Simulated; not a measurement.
**SiO2: a test of stability by relaxation**

The task, for SiO2: break the symmetry and see whether a relaxation comes back.

Method: DFT PBE, scalar-relativistic, plane waves, PAW.

4 further runs of the same task are left out: 3 that didn't finish, 1 set aside as unsound or not needed.

### 1 The starting structure

The structure is hexagonal, space group P6_322 (No. 182). The conventional cell has a = 5.099 Å, b = 5.099 Å, c = 8.629 Å, α = 90.00°, β = 90.00°, γ = 120.00°. Si (site symmetry 3) has 4 O at 1.62 Å in its first shell of neighbours. O (site symmetry 2) has 2 Si at 1.62 Å in its first shell of neighbours. O (site symmetry 32) has 2 Si at 1.62 Å in its first shell of neighbours.

As a file:

```
CELL_PARAMETERS angstrom
5.09930 0.00000 0.00000
-2.54965 4.41613 0.00000
0.00000 0.00000 8.62857
ATOMIC_POSITIONS crystal
Si 0.66667 0.33333 0.93720
Si 0.66667 0.33333 0.56280
Si 0.33333 0.66667 0.06280
Si 0.33333 0.66667 0.43720
O 0.00000 0.41738 0.00000
O 0.41738 0.41738 0.50000
O 0.58262 0.00000 0.50000
O 0.58262 0.58262 0.00000
O 0.00000 0.58262 0.50000
O 0.66667 0.33333 0.75000
O 0.33333 0.66667 0.25000
O 0.41738 0.00000 0.00000
```

It goes back to an entry of the Materials Project, which need not be the stable form.

This cell was relaxed beforehand with the same method: volume 16.19 Å³/atom, gap on the mesh 5.46 eV.

### 2 The reference: the undisturbed cell on the scan's mesh

input.yaml

```yaml
crystal:
  lattice:
    - [5.0993027217, 0.0, 0.0]
    - [-2.5496513608, 4.4161256986, 0.0]
    - [0.0, 0.0, 8.6285743078]
  atoms:
    - { symbol: Si, position: [0.6666666667, 0.3333333333, 0.9372042249] }
    - { symbol: Si, position: [0.6666666667, 0.3333333333, 0.5627957751] }
    - { symbol: Si, position: [0.3333333333, 0.6666666667, 0.0627957751] }
    - { symbol: Si, position: [0.3333333333, 0.6666666667, 0.4372042249] }
    - { symbol: O, position: [1.0, 0.4173772812, 0.0] }
    - { symbol: O, position: [0.4173772812, 0.4173772812, 0.5] }
    - { symbol: O, position: [0.5826227188, 0.0, 0.5] }
    - { symbol: O, position: [0.5826227188, 0.5826227188, 0.0] }
    - { symbol: O, position: [0.0, 0.5826227188, 0.5] }
    - { symbol: O, position: [0.6666666667, 0.3333333333, 0.75] }
    - { symbol: O, position: [0.3333333333, 0.6666666667, 0.25] }
    - { symbol: O, position: [0.4173772812, 0.0, 0.0] }
basis:
  ecutwfc: 420
kpoints:
  mp_grid: { grid: [6, 6, 4] }
hamiltonian:
  xc: pbe
scf:
  occupations: { method: gaussian, width: 0.05 }
output:
  forces: true
  stress: true
  eigenvalues: true
  write_density: true
  write_potential: true
  elf: true
  volumetric_format: npy
```

The run is started by

```sh
$ dft run input.yaml --threads 2 --pin off --max-ram 5120MiB --backend cpu --events-out ev --progress --plain --runs-dir out
```

The log of the run, shortened:

```text
Warning: RAYON_NUM_THREADS=2 ignored (pool sized by the plan → 2); use --threads N
[...]
Pseudopotentials: kind: paw
Pseudopotential: Si, paw, valence charge 4, recommended cutoff 420 eV (normal), Si.paw
Pseudopotential: O, paw, valence charge 6, recommended cutoff 420 eV (normal), O.paw
Functional definition: PBE
[...]
Crystal: 12 atoms, lattice volume = 194.308 Å³
Basis set: ecut = 420 eV, 3851 PW (Γ), exchange–correlation on 72×72×120 points (8 copies of the dense FFT grid, shifted against one another)
Bands: 44, of which v1, the nominal top of the filled ones, is band 32 counted from 1 (31 counted from 0)
Symmetry: 12 space group operations
Space group: P6322 (ITA 182), of the structure as read, at distance tolerance 5.8e-5 Å
[...]
E sigma→0 (E₀):  -7096.350287 eV
Fermi energy:    3.209048 eV
[...]
--- Forces (eV/Å), atoms counted from 1 ---
  atom   1  Si     0.00000000     0.00000000     0.00297322
  atom   2  Si    -0.00000000     0.00000000    -0.00297322
  atom   3  Si     0.00000000    -0.00000000    -0.00297322
  atom   4  Si     0.00000000    -0.00000000     0.00297322
  atom   5  O     -0.00032791     0.00056796     0.00000000
  atom   6  O      0.00032791     0.00056796     0.00000000
  atom   7  O     -0.00065583     0.00000000     0.00000000
  atom   8  O     -0.00032791    -0.00056796    -0.00000000
[...]
--- Stress (GPa, compression-positive) ---
        0.012932       0.000000       0.000000
        0.000000       0.012932       0.000000
       -0.000000       0.000000       0.018862
  P = ⅓ Tr σ = 0.0149 GPa (0.149 kbar)
--- Band table (eV; the first three rows and the last of 21) ---
[...]
```

Run time: 8.2 s. Hardware: 2 threads of Arm Neoverse V2, shared host; peak memory 0.45 GiB.

Density in a lattice plane of the grid's cell (edges 5.10 and 8.63 Å, at 0.333 of the third edge), which holds Si and O.

Values in e/Å³, 12 rows by 8 columns:
```
0.65 0.13 0.03 0.09 0.25 0.12 0.23 0.64
0.04 0.01 0.01 0.03 0.27 1.40 0.95 0.15
0.02 0.00 0.00 0.04 0.57 6.60 4.12 0.23
0.02 0.01 0.02 0.06 0.27 1.40 0.96 0.14
0.06 0.04 0.24 0.76 0.54 0.13 0.19 0.20
0.12 0.10 1.01 4.79 1.40 0.28 0.33 0.32
0.06 0.06 0.27 0.72 0.30 0.10 0.10 0.10
0.02 0.03 0.04 0.04 0.02 0.01 0.01 0.01
0.02 0.04 0.03 0.01 0.00 0.00 0.00 0.01
0.04 0.04 0.03 0.02 0.01 0.01 0.01 0.03
0.65 0.16 0.05 0.07 0.11 0.10 0.13 0.45
4.24 0.44 0.07 0.17 0.38 0.26 0.45 2.49
```
Columns run along the first of these edges and rows up along the second, over one cell in 8 and 12 even steps from the bottom left corner. Atoms in the plane (fractional): Si at (0.67, 0.94), Si at (0.67, 0.56), O at (0.67, 0.75).

ELF in the same plane.

Values, 12 rows by 8 columns:
```
0.78 0.47 0.03 0.18 0.24 0.11 0.12 0.67
0.06 0.05 0.00 0.05 0.45 0.83 0.76 0.15
0.04 0.00 0.00 0.15 0.77 0.47 0.73 0.60
0.02 0.01 0.08 0.06 0.35 0.82 0.78 0.24
0.12 0.05 0.66 0.76 0.56 0.11 0.08 0.26
0.22 0.12 0.81 0.72 0.81 0.16 0.21 0.40
0.12 0.08 0.59 0.79 0.59 0.12 0.12 0.17
0.02 0.05 0.04 0.10 0.09 0.02 0.02 0.02
0.04 0.21 0.16 0.02 0.00 0.00 0.00 0.00
0.06 0.04 0.05 0.02 0.02 0.01 0.03 0.12
0.78 0.39 0.05 0.15 0.16 0.11 0.21 0.72
0.78 0.66 0.06 0.30 0.41 0.12 0.43 0.81
```
Columns run along the first of these edges and rows up along the second, over one cell in 8 and 12 even steps from the bottom left corner. Atoms in the plane (fractional): Si at (0.67, 0.94), Si at (0.67, 0.56), O at (0.67, 0.75).

Both are smooth fields of the valence electrons: close to the nuclei they are not physical.

The highest ELF values outside the cores: 0.86 in the shell around O, 0.6 Å from O; 0.85 on the O–Si line, 0.7 Å from O.

Reference values: F = -7096.3503 eV; pressure 0.01 GPa; largest force 0.003 eV/Å; gap on the mesh 5.46 eV.

### 3 Breaking the symmetry

All atoms moved at random, sigma 0.15 Å a component, cell strained at random, sigma 0.1. Displacements in the unstrained cell, with the mean shift removed:

```csv
atom,ux (Å),uy (Å),uz (Å)
Si1,0.016,0.195,0.259
Si2,0.052,-0.060,0.075
Si3,-0.171,-0.233,-0.040
Si4,0.170,0.123,-0.472
O5,-0.229,0.190,0.120
O6,-0.053,-0.281,-0.045
O7,0.045,0.102,0.084
O8,-0.249,-0.004,0.026
O9,0.059,0.113,-0.102
O10,-0.126,-0.189,-0.210
O11,0.335,0.027,0.124
O12,0.152,0.017,0.178
```

Strain (xx, yy, zz, yz, xz, xy; engineering shear): (-0.0141, -0.1171, 0.1429, -0.1468, 0.0222, 0.0452).

### 4 The disturbed cell, one point

input.yaml

```yaml
crystal:
  lattice:
    - [5.0274456484, 0.1152509436, 0.0564879783]
    - [-2.4139125792, 3.8413786952, -0.3524010083]
    - [0.0955837975, -0.6333635222, 9.8618222836]
  atoms:
    - { symbol: Si, position: [0.6918132112, 0.3774343284, 0.9672672036] }
    - { symbol: Si, position: [0.6701457936, 0.3198105183, 0.5715172559] }
    - { symbol: Si, position: [0.2733830363, 0.6139511186, 0.058169018] }
    - { symbol: Si, position: [0.3805840929, 0.694570597, 0.3825435503] }
    - { symbol: O, position: [0.976661089, 0.4604869238, 0.0139217104] }
    - { symbol: O, position: [0.3751266431, 0.3538034412, 0.4948419237] }
    - { symbol: O, position: [0.6029237576, 0.0231151131, 0.50975122] }
    - { symbol: O, position: [0.5332640179, 0.5816743062, 0.0030317085] }
    - { symbol: O, position: [0.0243100532, 0.6081373598, 0.4881682499] }
    - { symbol: O, position: [0.6204798352, 0.2904599645, 0.725712231] }
    - { symbol: O, position: [0.4021495703, 0.6727478323, 0.2644118168] }
    - { symbol: O, position: [0.4491588997, 0.0038084968, 0.0206641119] }
basis:
  ecutwfc: 420
kpoints:
  mp_grid: { grid: [6, 6, 4] }
hamiltonian:
  xc: pbe
scf:
  occupations: { method: gaussian, width: 0.05 }
output:
  forces: true
  stress: true
  eigenvalues: true
  write_density: true
  write_potential: true
  elf: true
  volumetric_format: npy
```

The run is started by

```sh
$ dft run input.yaml --threads 2 --pin off --max-ram 5120MiB --backend cpu --events-out ev --progress --plain --runs-dir out
```

The log of the run, shortened:

```text
Warning: RAYON_NUM_THREADS=2 ignored (pool sized by the plan → 2); use --threads N
[...]
Pseudopotentials: kind: paw
Pseudopotential: Si, paw, valence charge 4, recommended cutoff 420 eV (normal), Si.paw
Pseudopotential: O, paw, valence charge 6, recommended cutoff 420 eV (normal), O.paw
Functional definition: PBE
[...]
Crystal: 12 atoms, lattice volume = 192.138 Å³
[...]
  atom   5  O     -0.11319153    -4.76824605     0.38083874
  atom   6  O      0.16087205     2.52254279    -2.06704229
  atom   7  O     10.17074249   -28.66668271   -15.00075582
  atom   8  O      4.40786809    -0.27587233    -1.49791671
[...]
--- Stress (GPa, compression-positive) ---
       48.906755      -2.731585      -2.176224
       -2.731597      36.828877      23.183301
       -2.176231      23.183304      47.498439
  P = ⅓ Tr σ = 44.4114 GPa (444.114 kbar)
--- Band table (eV; the first three rows and the last of 76) ---
[...]
```

It took 46 s on 2 threads of Arm Neoverse V2, shared host; peak memory 0.7 GiB.

Density in a lattice plane of the grid's cell (edges 5.03 and 9.88 Å, at 0.582 of the third edge), which holds Si and O.

Ten even steps from ' ' (0.00 e/Å³) to '@' (7.18 e/Å³):
```
          ..----..      
                        
                        
                        
                        
                        
                        
                        
::..                  ..
@@**..                --
**--..                ::
                        
                        
      ..==--            
      ..++==..          
        ....            
                        
                        
----..    ::==--..    ..
----..    --@@%%::    ..
```
Columns run along the first of these edges and rows up along the second, over one cell in 12 and 20 even steps from the bottom left corner. Atoms in the plane (fractional): Si at (0.27, 0.06), O at (0.53, 0.00), O at (0.02, 0.49).

ELF in the same plane.

Ten even steps from ' ' (0.00) to '@' (0.86):
```
####==..==%%@@@@%%--::**
....    ..==**++------::
                ..--==::
..            ..--++==::
..          ..--++**++--
              ::==**++::
..            ..::----..
++++::  ..------::::--==
@@@@++  ::++**++--::**%%
==%%%%::--**##++::::##%%
%%%%%%====####==....**@@
%%%%##--::==++--    ==##
----::::--==--..    ..--
  ..++@@@@@@%%--        
  ..++%%%%%%@@++        
    --%%@@@@##::        
::::--####--          ..
####::....==****==....++
@@@@++..--@@%%@@%%----%%
@@@@%%..++@@==++@@==--%%
```
Columns run along the first of these edges and rows up along the second, over one cell in 12 and 20 even steps from the bottom left corner. Atoms in the plane (fractional): Si at (0.27, 0.06), O at (0.53, 0.00), O at (0.02, 0.49).

Both are smooth fields of the valence electrons: close to the nuclei they are not physical.

Outside the cores ELF peaks at 0.88 beside O, off the lines to its neighbours, 0.7 Å from O; 0.87 in the shell around O, 0.6 Å from O; 0.87 on the O–Si line, 0.7 Å from O.

[end of part 1 of 4]
